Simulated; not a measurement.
# SbSBr: a trial structure relaxed

Where does SbSBr go from the start given, structure listed in a database for this formula (Pna2_1, No. 33)?

Program: an electronic-structure code. Level of theory: DFT PBE, scalar-relativistic, plane waves, PAW. These are calculated values, not measurements.

**1. Starting point**

The structure is orthorhombic, space group Pna2_1 (No. 33). The conventional cell has a = 8.470 Å, b = 10.062 Å, c = 3.967 Å, α = 90.00°, β = 90.00°, γ = 90.00°. Around Sb (site symmetry 1) lie 3 S at 2.48 to 2.68 Å and 2 Br at 2.92 to 2.93 Å. Around S (site symmetry 1) lie 3 Sb at 2.48 to 2.68 Å. Br (site symmetry 1) has 2 Sb at 2.92 to 2.93 Å in its first shell of neighbours.

Coordinates:

```cif
data_structure
_symmetry_space_group_name_H-M 'P 1'
_symmetry_Int_Tables_number 1
_cell_length_a 8.4695
_cell_length_b 10.0623
_cell_length_c 3.9673
_cell_angle_alpha 90.000
_cell_angle_beta 90.000
_cell_angle_gamma 90.000
_cell_volume 338.10
loop_
_atom_site_label
_atom_site_type_symbol
_atom_site_fract_x
_atom_site_fract_y
_atom_site_fract_z
_atom_site_occupancy
Sb1 Sb 0.61288 0.36804 0.26355 1
Sb2 Sb 0.38712 0.63196 0.76355 1
Sb3 Sb 0.88712 0.86804 0.76355 1
Sb4 Sb 0.11288 0.13196 0.26355 1
S1 S 0.33952 0.45760 0.26185 1
S2 S 0.66048 0.54240 0.76185 1
S3 S 0.16048 0.95760 0.76185 1
S4 S 0.83952 0.04240 0.26185 1
Br1 Br 0.01796 0.68475 0.26079 1
Br2 Br 0.98204 0.31525 0.76079 1
Br3 Br 0.48204 0.18475 0.76079 1
Br4 Br 0.51796 0.81525 0.26079 1
```

**2. Quick check of gap, pressure and forces**

Input file input.yaml:

```yaml
crystal:
  lattice:
    - [8.46953397, 0.0, 0.0]
    - [0.0, 10.06229994, 0.0]
    - [0.0, 0.0, 3.96725024]
  atoms:
    - { symbol: Sb, position: [0.61287796, 0.36804056, 0.26355486] }
    - { symbol: Sb, position: [0.38712204, 0.63195944, 0.76355486] }
    - { symbol: Sb, position: [0.88712204, 0.86804056, 0.76355486] }
    - { symbol: Sb, position: [0.11287796, 0.13195944, 0.26355486] }
    - { symbol: S, position: [0.33952014, 0.45759538, 0.26185227] }
    - { symbol: S, position: [0.66047986, 0.54240462, 0.76185227] }
    - { symbol: S, position: [0.16047986, 0.95759538, 0.76185227] }
    - { symbol: S, position: [0.83952014, 0.04240462, 0.26185227] }
    - { symbol: Br, position: [0.01796158, 0.6847476, 0.26079287] }
    - { symbol: Br, position: [0.98203842, 0.3152524, 0.76079287] }
    - { symbol: Br, position: [0.48203842, 0.1847476, 0.76079287] }
    - { symbol: Br, position: [0.51796158, 0.8152524, 0.26079287] }
basis:
  ecutwfc: 420
kpoints:
  mp_grid: { grid: [2, 2, 4] }
hamiltonian:
  xc: pbe
scf:
  occupations: { method: gaussian, width: 0.1 }
  lower_state_search: "off"
output:
  forces: true
  stress: true
  eigenvalues: true
```

On the command line:

```console
$ dft run input.yaml --threads 1 --pin off --max-ram 2560MiB --backend cpu --events-out ev --progress --plain --runs-dir out
```

The log of the run:

```text
Warning: RAYON_NUM_THREADS=1 ignored (pool sized by the plan → 1); use --threads N
Engine: dft, aarch64-unknown-linux-gnu
Pseudopotentials: kind: paw
Pseudopotential: Sb, paw, valence charge 15, recommended cutoff 420 eV (normal), Sb.paw
Pseudopotential: S, paw, valence charge 6, recommended cutoff 420 eV (normal), S.paw
Pseudopotential: Br, paw, valence charge 7, recommended cutoff 420 eV (normal), Br.paw
Functional definition: PBE
  parameter kappa = 0.804
  parameter beta = 0.06672455060314922
  exchange = pbe_x(kappa = kappa, mu = beta*pi^2/3)
  correlation = pbe_c(beta = beta)
Crystal: 12 atoms, lattice volume = 338.101 Å³
Basis set: ecut = 420 eV, 6613 PW (Γ), exchange–correlation on 120×144×54 points (8 copies of the dense FFT grid, shifted against one another)
Bands: 68, of which v1, the nominal top of the filled ones, is band 56 counted from 1 (55 counted from 0)
Symmetry: 4 space group operations
Space group: Pna21 (ITA 33), of the structure as read, at distance tolerance 7.0e-5 Å
k-points: 12 of 16 (time reversal used)
Non-local potential: Sb, projectors of the file, l = 0: 2, l = 1: 2, l = 2: 2, l = 3: 2
Non-local potential: S, projectors of the file, l = 0: 2, l = 1: 2, l = 2: 2
Non-local potential: Br, projectors of the file, l = 0: 2, l = 1: 2, l = 2: 2
PAW form: soft (Blöchl's): semilocal exchange-correlation on the pseudo side does not see the compensation charge
PAW one-centre angular grid: Sb, 590 points (default); XC on 64 Gauss nodes
PAW one-centre angular grid: S, 110 points (default); XC on 64 Gauss nodes
PAW one-centre angular grid: Br, 110 points (default); XC on 64 Gauss nodes
Initial density: superposition of atomic densities (neutral atoms: chi_scale 0, normalization atom), corrected by the library's trained network
Initial wavefunctions: pseudopotential atomic-orbital guess
Functional: x = pbe(κ = 0.804, μ = 0.2195149727645171), c = pbe(β = 0.06672455060314922)
SCF iter   1: F=—  HF=-40684.260222 eV  |F-HF|=—  |Δ(HF+E_count)|=         —  Δρ=1.48e-3  dr2=1.31e-2  ethr=1.77e-3  ⟨swp⟩=9.2  Hψ=3622  notcnv=0
preconditioner: auto → Resta (q_TF=auto, 2.269 Å⁻¹)  ε∞=4.8  [insulator: Δε(μ)=1.790 eV  Ē_g=8.750 eV  σ=0.100 eV  W_gap=1.00  n_scr=74 (ndim 8)  ℏωp=17.1 eV  f_vac=0.026  D(μ)=0.00/eV (n_scr^D=0)  ε∞_Penn≈4.8]
SCF iter   2: F=—  HF=-40684.258988 eV  |F-HF|=—  |Δ(HF+E_count)|=   1.23e-3  Δρ=7.64e-4  dr2=1.40e-3  ethr=1.17e-5  ⟨swp⟩=2.0  Hψ=1620  notcnv=0
SCF iter   3: F=—  HF=-40684.259741 eV  |F-HF|=—  |Δ(HF+E_count)|=   7.53e-4  Δρ=3.86e-4  dr2=3.95e-4  ethr=1.25e-6  ⟨swp⟩=3.0  Hψ=1564  notcnv=0
automatic band count: iteration 3 solves 65 bands in place of 68: the levels show a gap, and the empty bands left out lie too high to hold charge; the band table lists the bands solved (type scf.n_extra_bands for more)
SCF iter   4: F=—  HF=-40684.260144 eV  |F-HF|=—  |Δ(HF+E_count)|=   4.04e-4  Δρ=6.93e-5  dr2=3.23e-5  ethr=3.53e-7  ⟨swp⟩=2.0  Hψ=1170  notcnv=0
SCF iter   5: F=—  HF=-40684.260321 eV  |F-HF|=—  |Δ(HF+E_count)|=   1.76e-4  Δρ=2.64e-5  dr2=4.87e-6  ethr=2.89e-8  ⟨swp⟩=2.0  Hψ=1088  notcnv=0
SCF iter   6: F=—  HF=-40684.260324 eV  |F-HF|=—  |Δ(HF+E_count)|=   3.47e-6  Δρ=8.22e-6  dr2=3.63e-7  ethr=4.35e-9  ⟨swp⟩=2.0  Hψ=1066  notcnv=0
SCF iter   7: F=-40684.260324 eV  HF=-40684.260324 eV  |F-HF|=6.61e-9  |Δ(HF+E_count)|=   3.97e-7  Δρ=3.18e-6  dr2=3.94e-8  ethr=8.93e-11  ⟨swp⟩=9.6  Hψ=3509  notcnv=0
SCF 1 converged in 7 iterations: F = -40684.260324 eV  dr2 = 3.94e-8
SCF converged after 7 iterations
Free energy (F): -40684.260324 eV
Harris-Foulkes:  -40684.260324 eV  (|F-HF|=6.61e-9)
Internal energy: -40684.260324 eV  (E = F + TS)
E sigma→0 (E₀):  -40684.260324 eV
Fermi energy:    5.951385 eV
--- Per-component energies (eV) ---
  E_band       = -956.784154
  E_kinetic    = 1780.045720
  E_local      = -9672.809300  (includes V_loc(G=0)·N_el)
  E_nonlocal   = 1841.365116
  E_hartree    = 4135.490513
  E_xc         = -1996.769999
  E_vxc        = -1143.896531  (∫ρ·V_xc dr)
  E_paw        = -29683.144528  (= ΣΔE_a)
  E_vpaw       = -2032.473617  (= ΣTr[D̂ρ^β])
  E_aug_tail   = -0.000000  (compensation charges beyond the density's cutoff)
  E_ewald      = -7088.437846
  E_smearing   = -0.000000  (= −TS)
  E_closure    = -0.000000  (closes the sum)
  Σ components = -40684.260324   (vs F -40684.260324, Δ=0.00e0)
--- Forces (eV/Å), atoms counted from 1 ---
  atom   1  Sb     0.14203285    -0.07313690    -0.00525589
  atom   2  Sb    -0.14203285     0.07313690    -0.00525589
  atom   3  Sb    -0.14203285    -0.07313690    -0.00525589
  atom   4  Sb     0.14203285     0.07313690    -0.00525589
  atom   5  S     -0.20362471    -0.03775211     0.00254625
  atom   6  S      0.20362471     0.03775211     0.00254625
  atom   7  S      0.20362471    -0.03775211     0.00254625
  atom   8  S     -0.20362471     0.03775211     0.00254625
  atom   9  Br     0.05996807    -0.07253504     0.00270960
  atom  10  Br    -0.05996807     0.07253504     0.00270960
  atom  11  Br    -0.05996807    -0.07253504     0.00270960
  atom  12  Br     0.05996807     0.07253504     0.00270960
  max |Σ_I F_I| component: 1.16e-7 eV/Å
--- Stress (GPa, compression-positive) ---
        1.390883      -0.000000      -0.000000
       -0.000000       1.288499       0.000000
       -0.000000       0.000000       1.326660
  P = ⅓ Tr σ = 1.3353 GPa (13.353 kbar)
--- Band table (eV; the first three rows and the last of 12) ---
  k-point 0: bands = ["-23.7591", "-23.7591", "-23.7585", "-23.7585", "-23.7501", "-23.7500", "-23.7499", "-23.7499", "-23.6967", "-23.6967", "-23.6922", "-23.6922", "-23.6865", "-23.6864", "-23.6769", "-23.6768", "-23.6760", "-23.6759", "-23.6749", "-23.6747", "-9.2973", "-8.9911", "-8.9075", "-8.7846", "-8.2411", "-7.9702", "-6.6672", "-6.6180", "-3.6949", "-3.5358", "-1.9903", "-1.4839", "1.0483", "1.1030", "1.7723", "2.0194", "2.0949", "2.1806", "2.2526", "2.4565", "3.2261", "3.3627", "3.4512", "3.5913", "3.6357", "3.6529", "3.7842", "3.8094", "3.8578", "3.9183", "3.9940", "4.0104", "4.1108", "4.6627", "4.8767", "4.9191", "6.9176", "7.1050", "7.7720", "7.7776", "7.9836", "8.1358", "8.1506", "8.1603", "8.8342"]
  k-point 1: bands = ["-23.7548", "-23.7548", "-23.7545", "-23.7545", "-23.7532", "-23.7532", "-23.7524", "-23.7524", "-23.6952", "-23.6952", "-23.6926", "-23.6925", "-23.6878", "-23.6877", "-23.6812", "-23.6812", "-23.6723", "-23.6723", "-23.6722", "-23.6721", "-9.0202", "-8.7797", "-8.7650", "-8.6674", "-7.9560", "-7.7707", "-6.6316", "-6.6229", "-3.7638", "-3.7028", "-2.2616", "-2.0140", "0.7775", "0.8415", "0.8561", "1.2615", "1.4496", "1.8451", "2.3643", "2.3957", "2.4166", "2.6085", "2.6139", "2.8375", "3.1557", "3.4583", "3.7687", "3.7860", "3.8160", "4.0866", "4.1208", "4.2421", "4.4461", "4.7351", "4.7571", "5.0570", "7.5652", "7.7161", "8.0048", "8.1194", "8.2028", "8.3796", "8.8256", "8.9218", "9.2829"]
  k-point 2: bands = ["-23.7563", "-23.7563", "-23.7562", "-23.7562", "-23.7501", "-23.7501", "-23.7501", "-23.7501", "-23.6936", "-23.6936", "-23.6935", "-23.6935", "-23.6863", "-23.6863", "-23.6863", "-23.6863", "-23.6698", "-23.6698", "-23.6697", "-23.6697", "-8.6501", "-8.6501", "-8.5576", "-8.5576", "-7.1605", "-7.1605", "-7.1503", "-7.1503", "-3.2855", "-3.2855", "-3.2511", "-3.2511", "0.4420", "0.4420", "0.4773", "0.4773", "1.5525", "1.5525", "2.1251", "2.1251", "2.4487", "2.4487", "2.8111", "2.8111", "3.2899", "3.2899", "3.6417", "3.6417", "3.6983", "3.6983", "3.9389", "3.9389", "4.2130", "4.2130", "4.4833", "4.4833", "7.8400", "7.8400", "8.6779", "8.6779", "8.7121", "8.7121", "8.8629", "8.8629", "9.5408"]
  k-point 11: bands = ["-23.7563", "-23.7563", "-23.7563", "-23.7563", "-23.7501", "-23.7501", "-23.7501", "-23.7501", "-23.6936", "-23.6936", "-23.6935", "-23.6935", "-23.6863", "-23.6863", "-23.6863", "-23.6863", "-23.6697", "-23.6697", "-23.6697", "-23.6697", "-8.6043", "-8.6043", "-8.6038", "-8.6038", "-7.1564", "-7.1564", "-7.1557", "-7.1557", "-3.2721", "-3.2721", "-3.2711", "-3.2711", "0.5121", "0.5121", "0.5195", "0.5195", "1.7394", "1.7394", "1.7489", "1.7489", "2.6415", "2.6415", "2.6444", "2.6444", "3.4795", "3.4795", "3.4903", "3.4903", "3.7239", "3.7239", "3.7241", "3.7241", "4.4337", "4.4337", "4.4364", "4.4364", "8.0916", "8.0916", "8.0976", "8.0976", "8.8675", "8.8675", "8.8677", "8.8677", "9.6004"]
```

It took 23 s on 1 thread of Arm Neoverse V1, shared host; peak memory 0.55 GiB.

The probe gives pressure 1.3 GPa, largest force 0.21 eV/Å, gap on this mesh 1.79 eV. The gap decides the next run's mesh: 4×4×8 points and a smearing of 0.02 eV.

(Continued in part 2 of 3.)
